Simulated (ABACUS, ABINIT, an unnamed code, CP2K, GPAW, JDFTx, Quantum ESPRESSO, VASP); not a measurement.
SnSe2: 9 runs at one level of theory

```
Sn Se
1.0
     3.81100    0.00000    0.00000
    -1.90550    3.30042    0.00000
     0.00000    0.00000    6.13600
Sn Se
1 2
Cartesian
  -0.0040 -0.0133 -0.0115
  1.8972 1.1299 4.5987
  -0.0040 2.2062 1.5534
```

Atoms were shifted at random by some hundredths of an Å from the given cell, which wasn't relaxed again for these runs.

Alike in all runs: task single point; functional PBE; k mesh 8 × 8 × 5; occupations fermi-dirac, width 0.05 eV; no spin polarisation; no spin-orbit coupling. Pressure is positive in compression and, in plane waves, holds the error of the finite cutoff, which the unnamed code's Pulay term estimates and takes out.

| program and potentials | plane-wave cutoff (eV) | notes | pressure (GPa) | largest force (eV/Å) | energy over the undisturbed cell (meV/atom) |
| --- | --- | --- | --- | --- | --- |
| unnamed code, all-electron LAPW, scalar-relativistic | - | - | 4.87 | 0.787 | - |
| GPAW, GPAW PAW data sets (gpaw-data 1.2.1) | 600 | 8.67 valence electrons an atom on average | 4.66 | 0.764 | - |
| JDFTx, PseudoDojo-SR-PBE-0.5-standard | 1170 | 15.33 valence electrons an atom on average | 5.07 | 0.820 | - |
| VASP, PBE PAW files Se, Sn_d, 520 eV | 520 | 8.67 valence electrons an atom on average | 4.96 | 0.806 | - |
| ABINIT, JTH PAW PBE v2.0 | 599 | 8.67 valence electrons an atom on average | 4.86 | 0.789 | -5.65 |
| unnamed code, unnamed-code PAW (earlier soft set) | 420 | 15.33 valence electrons an atom on average | 4.87 | 0.789 | -5.66 |
| ABACUS, PseudoDojo NC SR 0.4.1 PBE standard, plane waves | 1184 | 15.33 valence electrons an atom on average | 5.06 | 0.819 | -5.99 |
| CP2K, POTENTIAL_UZH Sn GTH-PBE-q4, Se GTH-PBE-q6; TZVP-MOLOPT-PBE-GTH basis | - | atomic basis; 5.33 valence electrons an atom on average | 6.22 | 0.987 | - |
| Quantum ESPRESSO, SSSP 1.3 efficiency PBE | 816 | 8.67 valence electrons an atom on average | 4.98 | 0.812 | -5.91 |

Force on atom 2 (Se), eV/Å:

```tsv
program and potentials	x	y	z
unnamed code, all-electron LAPW, scalar-relativistic	0.017	-0.175	-0.767
GPAW, GPAW PAW data sets (gpaw-data 1.2.1)	0.017	-0.176	-0.743
JDFTx, PseudoDojo-SR-PBE-0.5-standard	0.017	-0.179	-0.800
VASP, PBE PAW files Se, Sn_d, 520 eV	0.017	-0.176	-0.786
ABINIT, JTH PAW PBE v2.0	0.015	-0.181	-0.768
unnamed code, unnamed-code PAW (earlier soft set)	0.017	-0.176	-0.768
ABACUS, PseudoDojo NC SR 0.4.1 PBE standard, plane waves	0.017	-0.179	-0.799
CP2K, POTENTIAL_UZH Sn GTH-PBE-q4, Se GTH-PBE-q6; TZVP-MOLOPT-PBE-GTH basis	0.018	-0.185	-0.969
Quantum ESPRESSO, SSSP 1.3 efficiency PBE	0.017	-0.177	-0.792
```

The pressure spans 4.66 (GPAW, GPAW PAW data sets (gpaw-data 1.2.1)) to 6.22 GPa (CP2K, POTENTIAL_UZH Sn GTH-PBE-q4, Se GTH-PBE-q6; TZVP-MOLOPT-PBE-GTH basis), with all-electron results at 4.87. Rows in atomic bases carry the error of their basis and grid, which can be large.

The functional is the same throughout but for its coding, so the spread measures potentials, basis and numerics; runs on potential files found faulty are left out.

Every run puts the cell under compression and drives the listed Se atom mainly along z, away from its Sn plane. At this geometry the Sn–Se bonds are therefore too short for PBE, which tends to make such polar covalent bonds too long. Missing interlayer dispersion attraction probably adds to the positive pressure, but a scalar pressure can't separate the two. The negative energies, where given, fit this picture: the shifts happen to relieve part of the internal strain, which is no sign of a symmetry-breaking instability.

The two PseudoDojo runs nearly coincide across different programs, at 5.07 and 5.06 GPa, so their offset from the all-electron 4.87 GPa probably stems from the potentials. Treating Se 3d as valence doesn't by itself order the results. CP2K stands apart chiefly in the z force, -0.969 against -0.767 eV/Å for all-electron LAPW. Its Sn potential leaves 4d in the core, which alters the short-range Sn–Se repulsion, but the atomic basis could equally be responsible.

Run times (inputs of 3 atoms): PBE single point in the unnamed code (2 runs), 18 s to 2.1 min each on 1 to 2 threads. The hosts were shared with other jobs. The unnamed code was a development build. The version of Quantum ESPRESSO was 7.5.
